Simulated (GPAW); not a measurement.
Crystal: TbO2.

```
Tb O
1.0
     0.00000    2.61000    2.61000
     2.61000    0.00000    2.61000
     2.61000    2.61000    0.00000
Tb O
1 2
Direct
  0.00000 0.00000 0.00000
  0.75000 0.75000 0.75000
  0.25000 0.25000 0.25000
```

Base run:

* Program: GPAW 26.7.0
* Functional: r2SCAN
* Potentials or basis: GPAW PAW data sets (gpaw-data 1.2.1)
* Cutoff: 800 eV
* Basis: pw
* k mesh: 7 × 7 × 7
* Occupations: fermi-dirac, width 0.05 eV
* Spin: collinear spin, ferromagnetic start
* Starting moments: [6.0, 0.0, 0.0] μB

Its results: band gap on the k mesh 0.74 eV, indirect (least direct gap 0.78 eV); pressure 7.8 GPa; net moment 7.00 μB per cell; site moments Tb +6.35; O +0.20 μB.

Q: The run is repeated on the same cell with these changes: functional from r2SCAN to LDA; potentials or basis from GPAW PAW data sets (gpaw-data 1.2.1) to the program's PAW data sets (release 1.2.1) made for this functional. What comes out?

A: Band gap on the k mesh 0.20 eV, indirect (least direct gap 0.27 eV); pressure 0.9 GPa; net moment 6.97 μB per cell; site moments Tb +6.21; O +0.22 μB.

Caveats: one-centre terms of the f shell are cut off; the magnetic or orbital state may not be the lowest; spin-orbit coupling is left out, which moves the levels of the heavy elements; without U or exact exchange the f levels are misplaced, which can close gaps and shift moments and volumes; the PAW data sets were made with another functional, which shifts forces and pressure a little (some runs); the mesh misses the band edges, which the band path finds closer together (some runs).

Not every run made on this cell is shown here.

Wall times with 3 atoms in the input: LDA band structure, 60 s; r2SCAN band structure, 2.6 min. They ran on one thread of AMD EPYC 9R45 (Zen 5). Each time covers all that its run computed. The hosts were shared, so the times are rough.
